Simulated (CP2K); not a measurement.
## C in CP2K: convergence with smearing width

Input of the first run (smearing width 0.5 eV); the others differ in this setting and in those tied to it:

File c_converge.inp:

```
&GLOBAL
  PROJECT c_converge
  RUN_TYPE ENERGY_FORCE
  PRINT_LEVEL LOW
&END GLOBAL
&FORCE_EVAL
  METHOD QS
  STRESS_TENSOR ANALYTICAL
  &DFT
    BASIS_SET_FILE_NAME BASIS_MOLOPT
    POTENTIAL_FILE_NAME GTH_POTENTIALS
    &MGRID
      CUTOFF 450
      REL_CUTOFF 60
      NGRIDS 4
    &END MGRID
    &QS
      METHOD GPW
      EPS_DEFAULT 1.0E-10
    &END QS
    &KPOINTS
      SCHEME MONKHORST-PACK 9 9 9
      GAMMA_CENTERED T
      SYMMETRY T
      SYMMETRY_BACKEND SPGLIB
    &END KPOINTS
    &SCF
      SCF_GUESS ATOMIC
      EPS_SCF 1.0E-6
      MAX_SCF 100
      ADDED_MOS 14
      CHOLESKY OFF
      EPS_EIGVAL 1.0E-7
      &DIAGONALIZATION ON
        ALGORITHM STANDARD
      &END DIAGONALIZATION
      &MIXING ON
        METHOD BROYDEN_MIXING
        ALPHA 0.4
        BETA 1.5
        NBUFFER 8
      &END MIXING
      &SMEAR ON
        METHOD FERMI_DIRAC
        ELECTRONIC_TEMPERATURE 5802.26
      &END SMEAR
    &END SCF
    &XC
      &XC_FUNCTIONAL
        &GGA_X_PBE_SOL
        &END GGA_X_PBE_SOL
        &GGA_C_PBE_SOL
        &END GGA_C_PBE_SOL
      &END XC_FUNCTIONAL
    &END XC
    &PRINT
      &KPOINTS ON
      &END KPOINTS
      &MULLIKEN ON
      &END MULLIKEN
      &MO ON
        ENERGIES T
        OCCUPATION_NUMBERS T
        &EACH
          QS_SCF 0
        &END EACH
        ADD_LAST NUMERIC
      &END MO
    &END PRINT
  &END DFT
  &SUBSYS
    &CELL
      A 8.4041289518 0.0000000000 0.0000000000
      B 8.0422228238 2.4396793826 0.0000000000
      C 8.0422228238 1.1929968105 2.1280963559
      PERIODIC XYZ
    &END CELL
    &COORD
      SCALED
      C   0.0998490000 0.1042950000 0.0627120000
      C   0.7425350000 0.7671620000 0.7502210000
      C   0.2249070000 0.2416920000 0.2686390000
      C   0.9115580000 0.9429660000 0.8837500000
    &END COORD
    &KIND C
      BASIS_SET DZVP-MOLOPT-SR-GTH-q4
      POTENTIAL GTH-PBE-q4
    &END KIND
    &PRINT
      &ATOMIC_COORDINATES ON
      &END ATOMIC_COORDINATES
      &CELL ON
      &END CELL
    &END PRINT
  &END SUBSYS
  &PRINT
    &FORCES ON
    &END FORCES
    &STRESS_TENSOR ON
    &END STRESS_TENSOR
  &END PRINT
&END FORCE_EVAL
```

Potentials or basis: GTH_POTENTIALS C GTH-PBE-q4; DZVP-MOLOPT-SR-GTH basis.

The run is started by

```sh
$ OMP_NUM_THREADS=1 cp2k.psmp -i c_converge.inp -o c_converge.out
```

The cell isn't the ideal one: atoms moved at random, drawn with an rms of 0.05 Å.

This isn't the form of C at room conditions, which is graphite.

Hardware: 1 thread of Arm Neoverse N1, with other jobs on the host.

Problem. The values tried are 0.5 eV, 0.3 eV, 0.2 eV, 0.1 eV, 0.05 eV, 0.025 eV, 0.01 eV, loosest first. From which on does the pressure stay within 0.1 GPa of the tightest run that finished?

Solution. From 0.3 eV on.

```tsv
smearing width	energy less the tightest run, at zero smearing (meV/atom)	pressure (GPa)	largest force (eV/Å)	gap on the mesh (eV)	SCF cycles	CPU time (s)	peak memory (GiB)
0.5 eV	9.05	3.67	6.956	0.724	17	370	1
0.3 eV	1.90	3.40	7.026	0.724	16	350	1
0.2 eV	0.64	3.36	7.053	0.723	16	350	1
0.1 eV	0.11	3.34	7.076	0.722	19	400	1
0.05 eV	0.00	3.34	7.084	0.709	19	400	1
0.025 eV	0.00	3.34	7.084	0.709	19	410	1
0.01 eV	0.00	3.34	7.084	0.709	19	400	1
```

Against the tightest run, the energy stays within 1 meV/atom from 0.2 eV on; the largest force stays within 0.005 eV/Å from 0.05 eV on; the gap on the mesh stays within 0.01 eV from 0.05 eV on. The tightest run that finished is the yardstick and may itself not be fully converged.

Caveat, for the tightest run too: the potentials were made for another functional, which shifts forces and pressure; an odd mesh through Γ misses points on the zone boundary, where band edges often lie; the basis of atomic orbitals isn't converged, which shifts pressures, moduli and gaps.
